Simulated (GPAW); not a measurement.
# HBr in GPAW: convergence with convergence criteria

Input of the first run (convergence criteria density=0.001 energy=0.01 eigenstates=0.0001); the others differ in this setting and in those tied to it:

Contents of run.py:

```python
from ase.dft.bandgap import bandgap
from ase.io import read, write
from ase.units import GPa
from gpaw import GPAW, PW

atoms = read('POSCAR')

calc = GPAW(mode=PW(600),
            xc='PBE',
            kpts={'size': (6, 6, 6), 'gamma': True},
            occupations={'name': 'fermi-dirac', 'width': 0.05},
            nbands=11,
            convergence={'density': 0.001, 'energy': 0.01, 'eigenstates': 0.0001},
            maxiter=100,
            txt='gpaw.txt')
atoms.calc = calc
energy = atoms.get_potential_energy()
forces = atoms.get_forces()
stress = atoms.get_stress()
calc.write('gs.gpw')
write('result.traj', atoms)
print(f'Energy: {energy:.6f} eV')
print('Forces (eV/A):')
print(forces.round(4))
print('Stress (GPa):', (stress / GPa).round(3))
print('Fermi level:', round(calc.get_fermi_level(), 4), 'eV')
print(f'Gap: {bandgap(calc)[0]:.4f} eV, direct: {bandgap(calc, direct=True)[0]:.4f} eV')
```

File POSCAR:

```
HBr
1.0
    0.0000000000      2.8200000000      3.0315000000
    2.7775000000      0.0000000000      3.0315000000
    2.7775000000      2.8200000000      0.0000000000
Br H
1 1
Direct
    0.5000000000      0.5000000000      0.5000000000
    0.0000000000      0.0000000000      0.0000000000
```

Potentials or basis: GPAW PAW data sets (gpaw-data 1.2.1), pw.

Run with:

```sh
$ OMP_NUM_THREADS=1 python run.py
```

Hardware: 1 thread of Intel(R) Xeon(R) Platinum 8259CL CPU @ 2.50GHz (Skylake/Cascade Lake), on a shared host.

| convergence criteria | energy less the tightest run, at zero smearing (meV/atom) | SCF cycles | CPU time (s) | peak memory (GiB) |
| --- | --- | --- | --- | --- |
| density=0.001 energy=0.01 eigenstates=0.0001 | 0.00 | 7 | 13 | 0.16 |
| default | 0.00 | 8 | 17 | 0.16 |
| density=1e-05 energy=1e-05 | 0.00 | 10 | 17 | 0.16 |
| density=1e-05 forces=0.0001 | 0.00 | 11 | 18 | 0.16 |
| density=1e-06 energy=1e-06 eigenstates=1e-10 | 0.00 | 11 | 20 | 0.16 |

Against the tightest run, the energy stays within 1 meV/atom from density=0.001 energy=0.01 eigenstates=0.0001 on. The tightest run that finished is the yardstick and may itself not be fully converged.
